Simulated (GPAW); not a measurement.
# BN (F-43m) in GPAW: further runs, part 2 of 2

GPAW 26.7.0.

## Step 3: Relaxation of cell and atoms, PBEsol

File run.py:

```python
from ase import Atoms
from ase.filters import FrechetCellFilter
from ase.io import write
from ase.optimize import BFGS
from gpaw import GPAW, PW, setup_paths

setup_paths.insert(0, '.')

atoms = Atoms(['N', 'B'],
              cell=[[0.0, 1.813001, 1.813001],
                    [1.813001, 0.0, 1.813001],
                    [1.813001, 1.813001, 0.0]],
              scaled_positions=[[0.25, 0.25, 0.25],
                                [0.0, 0.0, 0.0]],
              pbc=True)

calc = GPAW(mode=PW(800),
            xc='PBEsol',
            kpts={'size': (13, 13, 13), 'gamma': True},
            occupations={'name': 'fermi-dirac', 'width': 0.05},
            nbands=11,
            convergence={'density': 1e-05, 'forces': 0.0001},
            maxiter=150,
            txt='gpaw.txt')
atoms.calc = calc
opt = BFGS(FrechetCellFilter(atoms), trajectory='relax.traj', logfile='-')
done = opt.run(fmax=0.02, steps=60)
calc.write('gs.gpw')
write('result.traj', atoms)
print('Converged:', done)
print('Cell:', atoms.cell.cellpar().round(4))
print('Volume:', round(atoms.get_volume(), 4))
print(atoms.get_scaled_positions().round(5))
```

Potentials or basis: PAW data sets generated in the run's folder for this functional, pw.

On the command line:

```sh
$ gpaw-setup -f PBEsol B N
$ OMP_NUM_THREADS=1 python run.py
```

The run converged. Its results:

```
Free energy                            : -18.4569 eV
Relaxed volume                         : 5.84 Å³/atom
Relaxed cell                           : a = 2.547 Å, b = 2.547 Å, c = 2.547 Å, α = 60.00°, β = 60.00°, γ = 60.00°
Space group after relaxing (to 0.05 Å) : F-43m (No. 216)
Energy gained by relaxing              : 1.8 meV/atom
Ionic steps                            : 3
Pressure after relaxing                : 0.1 GPa
Band gap on the k mesh                 : 4.38 eV, indirect (least direct gap 8.82 eV)
```

The path:
```
step  energy change (eV)  largest force (eV/Å)  pressure (GPa)  volume (Å³)
   1              0.0000                0.0000           -7.53        11.92
   2             -0.0023                0.0000           -5.33        11.85
   3             -0.0037                0.0000            0.09        11.68
```

Final structure:
```cif
data_structure
_symmetry_space_group_name_H-M 'P 1'
_symmetry_Int_Tables_number 1
_cell_length_a 2.5467
_cell_length_b 2.5467
_cell_length_c 2.5467
_cell_angle_alpha 60.000
_cell_angle_beta 60.000
_cell_angle_gamma 60.000
_cell_volume 11.68
loop_
_atom_site_label
_atom_site_type_symbol
_atom_site_fract_x
_atom_site_fract_y
_atom_site_fract_z
_atom_site_occupancy
N1 N 0.25000 0.25000 0.25000 1
B1 B 0.00000 0.00000 0.00000 1
```

Levels at points of the mesh, in eV from the valence-band top:
| k point | band 1 | band 2 | band 3 | band 4 | band 5 | band 6 | band 7 |
| --- | --- | --- | --- | --- | --- | --- | --- |
| (0.00, 0.00, 0.00) | -20.37 | 0.00 | 0.00 | 0.00 | 8.82 | 8.82 | 8.82 |

Caveat: the real-space grid changes only in steps as the cell moves; an odd mesh through Γ misses points on the zone boundary, where band edges often lie.

## Step 4: Relaxation of cell and atoms, PBEsol+D3

run.py: that of step 3 with these lines changed.

```diff
@@ -1,2 +1,3 @@
 from ase import Atoms
+from ase.calculators.mixing import SumCalculator
 from ase.filters import FrechetCellFilter
@@ -4,2 +5,3 @@
 from ase.optimize import BFGS
+from dftd3.ase import DFTD3
 from gpaw import GPAW, PW, setup_paths
@@ -24,3 +26,3 @@
             txt='gpaw.txt')
-atoms.calc = calc
+atoms.calc = SumCalculator([calc, DFTD3(method='pbesol', damping='d3zero')])
 opt = BFGS(FrechetCellFilter(atoms), trajectory='relax.traj', logfile='-')
```

On the command line:

```sh
$ gpaw-setup -f PBEsol B N
$ OMP_NUM_THREADS=1 python run.py
```

Results (log left out):

| Property | Result |
| --- | --- |
| Free energy | -18.6773 eV |
| Relaxed volume | 5.80 Å³/atom |
| Relaxed cell | a = 2.542 Å, b = 2.542 Å, c = 2.542 Å, α = 60.00°, β = 60.00°, γ = 60.00° |
| Space group after relaxing (to 0.05 Å) | F-43m (No. 216) |
| Energy gained by relaxing | 3.5 meV/atom |
| Ionic steps | 3 |
| Pressure after relaxing | 0.1 GPa |
| Band gap on the k mesh | 4.38 eV, indirect (least direct gap 8.85 eV) |
| Dispersion energy per atom | -0.111 eV |

Step by step:
| step | energy change (eV) | largest force (eV/Å) | pressure (GPa) | volume (Å³) |
| --- | --- | --- | --- | --- |
| 1 | 0.0000 | 0.0000 | -9.80 | 11.92 |
| 2 | -0.0041 | 0.0000 | -6.95 | 11.83 |
| 3 | -0.0069 | 0.0000 | 0.14 | 11.61 |

Final structure:
```
CELL_PARAMETERS angstrom
0.00000 1.79714 1.79714
1.79714 0.00000 1.79714
1.79714 1.79714 0.00000
ATOMIC_POSITIONS crystal
N 0.25000 0.25000 0.25000
B 0.00000 0.00000 0.00000
```

Levels at points of the mesh, in eV from the valence-band top:
| k point | band 1 | band 2 | band 3 | band 4 | band 5 | band 6 | band 7 |
| --- | --- | --- | --- | --- | --- | --- | --- |
| (0.00, 0.00, 0.00) | -20.44 | 0.00 | 0.00 | 0.00 | 8.85 | 8.85 | 8.85 |

Caveat: the real-space grid changes only in steps as the cell moves; an odd mesh through Γ misses points on the zone boundary, where band edges often lie.

## Step 5: Relaxation of cell and atoms, PBEsol+D3(BJ)

run.py: that of step 4 with these lines changed.

```diff
@@ -26,3 +26,3 @@
             txt='gpaw.txt')
-atoms.calc = SumCalculator([calc, DFTD3(method='pbesol', damping='d3zero')])
+atoms.calc = SumCalculator([calc, DFTD3(method='pbesol', damping='d3bj')])
 opt = BFGS(FrechetCellFilter(atoms), trajectory='relax.traj', logfile='-')
```

On the command line:

```sh
$ gpaw-setup -f PBEsol B N
$ OMP_NUM_THREADS=1 python run.py
```

The run converged. Its results:

```yaml
Free_energy: -18.7481 eV
Relaxed_volume: 5.78 Å³/atom
Relaxed_cell: a = 2.538 Å, b = 2.538 Å, c = 2.538 Å, α = 60.00°, β = 60.00°, γ = 60.00°
Space_group_after_relaxing_to_0.05_Å: F-43m (No. 216)
Energy_gained_by_relaxing: 5.0 meV/atom
Ionic_steps: 3
Pressure_after_relaxing: 0.2 GPa
Band_gap_on_the_k_mesh: 4.39 eV, indirect (least direct gap 8.87 eV)
Dispersion_energy_per_atom: -0.147 eV
```

The path:
| step | energy change (eV) | largest force (eV/Å) | pressure (GPa) | volume (Å³) |
| --- | --- | --- | --- | --- |
| 1 | 0.0000 | 0.0000 | -11.42 | 11.92 |
| 2 | -0.0057 | 0.0000 | -8.13 | 11.81 |
| 3 | -0.0099 | 0.0000 | 0.22 | 11.56 |

Final structure:
```
N B
1.0
     0.00000    1.79440    1.79440
     1.79440    0.00000    1.79440
     1.79440    1.79440    0.00000
N B
1 1
Direct
  0.25000 0.25000 0.25000
  0.00000 0.00000 0.00000
```

Levels at points of the mesh, in eV from the valence-band top:
| k point | band 1 | band 2 | band 3 | band 4 | band 5 | band 6 | band 7 |
| --- | --- | --- | --- | --- | --- | --- | --- |
| (0.00, 0.00, 0.00) | -20.50 | 0.00 | 0.00 | 0.00 | 8.87 | 8.87 | 8.87 |

Caveat: the real-space grid changes only in steps as the cell moves; an odd mesh through Γ misses points on the zone boundary, where band edges often lie.

## Step 6: Relaxation of cell and atoms, PBEsol+D3(BJ)+ATM

run.py: that of step 5 with these lines changed.

```diff
@@ -26,3 +26,3 @@
             txt='gpaw.txt')
-atoms.calc = SumCalculator([calc, DFTD3(method='pbesol', damping='d3bj')])
+atoms.calc = SumCalculator([calc, DFTD3(damping='d3bj', params_tweaks=dict(method='pbesol', atm=True))])
 opt = BFGS(FrechetCellFilter(atoms), trajectory='relax.traj', logfile='-')
```

Potentials or basis: PAW data sets generated in the run's folder for this functional, pw.

On the command line:

```sh
$ gpaw-setup -f PBEsol B N
$ OMP_NUM_THREADS=1 python run.py
```

It converged, with:

| Property | Result |
| --- | --- |
| Free energy | -18.7107 eV |
| Relaxed volume | 5.79 Å³/atom |
| Relaxed cell | a = 2.540 Å, b = 2.540 Å, c = 2.540 Å, α = 60.00°, β = 60.00°, γ = 60.00° |
| Space group after relaxing (to 0.05 Å) | F-43m (No. 216) |
| Energy gained by relaxing | 4.0 meV/atom |
| Ionic steps | 3 |
| Pressure after relaxing | 0.2 GPa |
| Band gap on the k mesh | 4.39 eV, indirect (least direct gap 8.86 eV) |
| Dispersion energy per atom | -0.128 eV |

The path:
```csv
step,energy change (eV),largest force (eV/Å),pressure (GPa),volume (Å³)
1,0.0000,0.0000,-10.47,11.92
2,-0.0047,0.0000,-7.44,11.82
3,-0.0081,0.0000,0.18,11.59
```

Final structure:
```xyz
2
Lattice="0.0000 1.7960 1.7960 1.7960 0.0000 1.7960 1.7960 1.7960 0.0000" Properties=species:S:1:pos:R:3 pbc="T T T"
N     0.8980    0.8980    0.8980
B     0.0000    0.0000    0.0000
```

Levels at points of the mesh, in eV from the valence-band top:
```csv
k point,band 2,band 3,band 4,band 5,band 6,band 7
"(0.00, 0.00, 0.00)",0.00,0.00,0.00,8.86,8.86,8.86
```

Caveat: the real-space grid changes only in steps as the cell moves; an odd mesh through Γ misses points on the zone boundary, where band edges often lie.

## Step 7: The reference run

An earlier run on the cell as given: functional PBEsol; potentials or basis PAW data sets generated in the run's folder for this functional; cutoff 800 eV; basis pw; k mesh 13 × 13 × 13; occupations fermi-dirac, width 0.05 eV; no spin polarisation.

* Pressure: -7.5 GPa
* Band gap on the k mesh: 4.35 eV, indirect (least direct gap 8.73 eV)

## Step 8: Overview

```csv
task,level,potentials or basis,cell,k mesh,cutoff (eV),maxiter,convergence,optimizer,fmax,max steps,gap on the mesh (eV),pressure (GPa),relaxed volume (Å³/atom)
single point,LDA,"the program's PAW data sets (release 1.2.1) made for this functional, pw",as given,10 × 10 × 10,600,120,default,-,-,-,4.33,-27.3,-
relaxation of cell and atoms,PBEsol,"PAW data sets generated in the run's folder for this functional, pw",relaxed,13 × 13 × 13,800,150,density=1e-05 forces=0.0001,BFGS,0.02 eV/Å,60,4.38,0.1,5.84
relaxation of cell and atoms,PBEsol+D3,"PAW data sets generated in the run's folder for this functional, pw",relaxed,13 × 13 × 13,800,150,density=1e-05 forces=0.0001,BFGS,0.02 eV/Å,60,4.38,0.1,5.80
relaxation of cell and atoms,PBEsol+D3(BJ),"PAW data sets generated in the run's folder for this functional, pw",relaxed,13 × 13 × 13,800,150,density=1e-05 forces=0.0001,BFGS,0.02 eV/Å,60,4.39,0.2,5.78
relaxation of cell and atoms,PBEsol+D3(BJ)+ATM,"PAW data sets generated in the run's folder for this functional, pw",relaxed,13 × 13 × 13,800,150,density=1e-05 forces=0.0001,BFGS,0.02 eV/Å,60,4.39,0.2,5.79
single point,PBEsol,"PAW data sets generated in the run's folder for this functional, pw",as given,13 × 13 × 13,800,150,-,-,-,-,4.35,-7.5,-
```

Alike in all rows: no spin polarisation; smearing fermi-dirac 0.05 eV.

Caveats: an odd mesh through Γ misses points on the zone boundary, where band edges often lie (some runs); the real-space grid changes only in steps as the cell moves (some runs); the cutoff is short for stress and forces, so pressures can be off by a GPa or more (some runs); so large a pressure means that the cell lies far from this level's equilibrium, or that cutoff or potentials fall short (some runs).

Absolute energies hang on the potentials; compare differences alone.

## Step 9: Comparison with measurements

Step 2. Measured gap of BN: 6.4 eV (indirect; 300 K; a printed reference work, monograph). This calculation gives 4.33 eV (-2.07 eV). The value is that of LDA on a finite k mesh, which can miss the band edges, without temperature or zero-point motion. Semilocal functionals fall short of measured gaps as a rule. The cell is a database's relaxed one, not the measured one, which moves gaps too.
